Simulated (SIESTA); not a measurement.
Runs of SIESTA 5.4.2 on Ta3N4. The cell holds a slab with vacuum, 7 atoms: a = 2.938 Å, b = 2.938 Å, c = 23.649 Å, α = 90.00°, β = 90.00°, γ = 120.00°. 

```tsv
level	gap on the mesh (eV)	largest force (eV/Å)
VV10	none	7.36
vdW-DF-cx	none	(b)
optB88-vdW	none	(a)
vdW-DF-C09	none	7.12
vdW-DF	none	7.44
PBE	none	7.34
vdW-DF2	none	7.58
```

Alike in all rows: task single point; potentials or basis PseudoDojo 0.4 standard (PBE files), DZP (energy shift 0.003 Ry; two zetas on semicore shells); no spin polarisation; cell as given; k mesh 10 × 10 × 1; smearing fermi-dirac 0.05 eV; grid cutoff 800 Ry; energy shift 0.003 Ry.

Problem. Estimate the missing entries.

Solution. (a) 7.30; (b) 7.14.

Caveats: the basis of atomic orbitals isn't converged, which shifts pressures, moduli and gaps; the potentials were made for another functional, which shifts forces and pressure (some runs); the non-local part is tabulated coarsely and may be off by about a percent (some runs).

A k mesh can miss the band edges, and the runs leave out spin-orbit coupling on Ta.

A gap of «none» marks a metal or a gap under the smearing width.

Not every run made on this cell is shown here.

Timing: 7 timed runs behind this (inputs of 7 atoms) needed 3.2 to 6.1 min of wall time each (median 5.3 min), on one thread of Arm Neoverse V1. Of these: PBE single point, 3.2 min; vdW-DF-C09 single point, 5.2 min; VV10 single point, 5.4 min; vdW-DF2 single point, 6.1 min. The times give a sense of scale, and aren't a controlled comparison. The hosts were shared, so the times are rough.
